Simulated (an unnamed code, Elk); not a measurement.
**Si2W by two all-electron programs**

```
Si W
1.0
    -1.60600    1.60600    3.94000
     1.60600   -1.60600    3.94000
     1.60600    1.60600   -3.94000
Si W
2 1
Cartesian
  0.0000 0.0000 2.6240
  0.0000 0.0000 5.2560
  0.0000 0.0000 0.0000
```

Atom numbers follow the list: Si1, Si2, W3.

The conventional cell has a = 3.212 Å, b = 3.212 Å, c = 7.880 Å, α = 90.00°, β = 90.00°, γ = 90.00°. Si (atom 1) is surrounded by 5 Si at 2.62 to 2.63 Å and 5 W at 2.62 Å. W (atom 3) has 10 Si at 2.62 Å as nearest neighbours.

The cell is COD entry 1010283, as deposited and not checked against the literature; nothing was relaxed. It differs from other determinations.

Spin–orbit coupling is left out, though it moves levels of the heavy atoms by tenths of an eV or more.

Methods: DFT, PBE, all-electron LAPW, scalar-relativistic (unnamed code); DFT, PBE, all-electron APW+lo, Dirac cores, scalar-relativistic bands (Elk 11.2.3 with local patches).

For LAPW: a Γ-centred 18×18×18 k mesh, Fermi–Dirac smearing of 0.03 eV, basis error target 0.5 meV/atom, no spin polarisation. Elk uses a Γ-centred 14×14×14 k mesh, Fermi–Dirac smearing of 0.0272 eV, R·Kmax = 8 on the mean sphere radius, lmax = 10; local orbitals for empty d or f shells were added to the species files.

Levels are in eV from the Fermi level of each run, named by the unnamed code's filling and matched by band index.

Q: Give the gap or its absence and band levels at some symmetry points as each program finds them.

A: Gap: none: bands cross the Fermi level, a metal.
```tsv
quantity	unnamed code	Elk	difference
third level below zero at M (0.500, 0.500, -0.500)	-0.848	-0.849	-0.001
highest filled level at M (0.500, 0.500, -0.500)	-0.511	-0.508	+0.003
lowest empty level at M (0.500, 0.500, -0.500)	0.849	0.854	+0.005
third empty level at M (0.500, 0.500, -0.500)	4.812	4.823	+0.011
third level below zero at X (0.000, 0.000, 0.500)	-5.036	-5.040	-0.004
highest filled level at X (0.000, 0.000, 0.500)	-1.688	-1.688	0.000
lowest empty level at X (0.000, 0.000, 0.500)	2.630	2.631	+0.001
third empty level at X (0.000, 0.000, 0.500)	3.124	3.129	+0.005
third level below zero at Γ (0.000, 0.000, 0.000)	-3.278	-3.280	-0.002
highest filled level at Γ (0.000, 0.000, 0.000)	-2.847	-2.848	-0.001
lowest empty level at Γ (0.000, 0.000, 0.000)	0.677	0.680	+0.003
third empty level at Γ (0.000, 0.000, 0.000)	2.885	2.885	0.000
```

Q: How closely do the listed levels (all under 8 eV) agree, and where least?

A: On average within 3 meV; the largest difference is 11 meV, for the third empty level at M (0.500, 0.500, -0.500). Mesh, smearing or basis can differ between the runs, so the differences give a measure of numerical error and don't rank the programs.

Wall times with 3 atoms in the input: unnamed code, 3.5 min on one thread (processor not recorded), covers all that its run computed. Some hosts were shared, and the unnamed code was a development build.
